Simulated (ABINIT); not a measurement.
HgS, 2 atoms in the cell. Symmetry: F-43m, No. 216, cubic system. Conventional cell: a = 5.887 Å, b = 5.887 Å, c = 5.887 Å, α = 90.00°, β = 90.00°, γ = 90.00°. Around Hg (site symmetry -43m) lie 4 S at 2.55 Å. S (site symmetry -43m) has 4 Hg at 2.55 Å as nearest neighbours. Measurements of this composition are mostly on another form, of space group No. 152. The cell isn't the ideal one: cell relaxed.

```yaml
Program: ABINIT 10.8.3 (patched build)
Task: single point
Functional: PBEsol
Potentials_or_basis: JTH PAW PBE v2.0
Cutoff: 544 eV
k_mesh: 6 × 6 × 6
Occupations: fermi-dirac, width 0.05 eV
Spin: no spin polarisation
Fine-grid_cutoff: 1088.46 eV
Exchange_and_correlation_inside_the_PAW_spheres: full angular mesh (pawxcdev 0, this build's default; the released program takes 1)
```

Potentials or basis: JTH PAW PBE v2.0.

Run with:

```bash
$ mpirun --bind-to none -np 4 abinit run.abi > log 2>&1
```

Hardware: 4 MPI ranks on Intel(R) Xeon(R) Platinum 8488C (Sapphire Rapids) (shared host).

Q: How long does it take, and how much memory?

A: Run time: 14 s on 4 MPI ranks on Intel(R) Xeon(R) Platinum 8488C (Sapphire Rapids), on a shared host, peak memory 0.4 GiB a rank. Counts: scf iterations 28, mpi ranks 4, k points 16, bands 13, plane waves 1484.
